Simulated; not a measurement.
## WN2: energy along a strain

WN2, R-3m, a = 2.890 Å, c = 16.400 Å (as given, not relaxed at this level: -28.3 GPa, forces to 0.23 eV/Å). The structure is a COD entry; whether it is the stable form wasn't checked. The program: LDA, PAW, 420 eV, Γ-centred 18×18×18 mesh on 3 atoms, Gaussian smearing 0.15 eV; no spin polarisation. Cell vectors (Å): 1.445 0.834 5.467; -1.445 0.834 5.467; 0.000 -1.669 5.467. The cell is strained by x per cent times the pattern (0 0 0 0 0 1) in the order xx yy zz yz xz xy (engineering shears), with fractional coordinates held. y is the free energy over the start, V0 = 13.180 Å³/atom. Symmetry makes y even in x. Points with a strain past 8.5 % were computed too (2) and aren't used here.

| x (%) | y (meV/atom) |
| --- | --- |
| -5.00 | -16.71 |
| 0.00 | 0.00 |
| 1.25 | -1.04 |
| 2.50 | -4.16 |
| 3.75 | -9.41 |
| 6.25 | -25.92 |
| 7.50 | ? |

Problem. Fit y = c2 x² + c4 x⁴ to the other rows, get the stiffness along the pattern, and predict the missing energy.

Solution. Least squares on the rows shown. y = −0.67303 x² + 0.00023546 x⁴. The clamped-ion stiffness p·C·p = 2 × -6.730 eV × 160.2 / 13.180 Å³ = -164 GPa, which is C66 in these axes (second derivative at the start, which stands under stress). At x = 7.50 the fit asked for gives -37.11 meV/atom. The run gave -36.79 meV/atom, so the fit is 0.32 meV/atom too low, 0.87 % of the span of the series, against an rms of 0.02 meV/atom on the fitted rows. The row lies outside the fitted range. With a term in x⁶ added, a fit to the same known rows predicts -36.57 meV/atom, a smaller miss on the other side.

Spin–orbit coupling is left out, which can shift energies with elements as heavy as these.

Cost: 9 runs of about 7.3 core-minutes in all, on Intel Xeon 6975P-C (Granite Rapids) (shared hosts).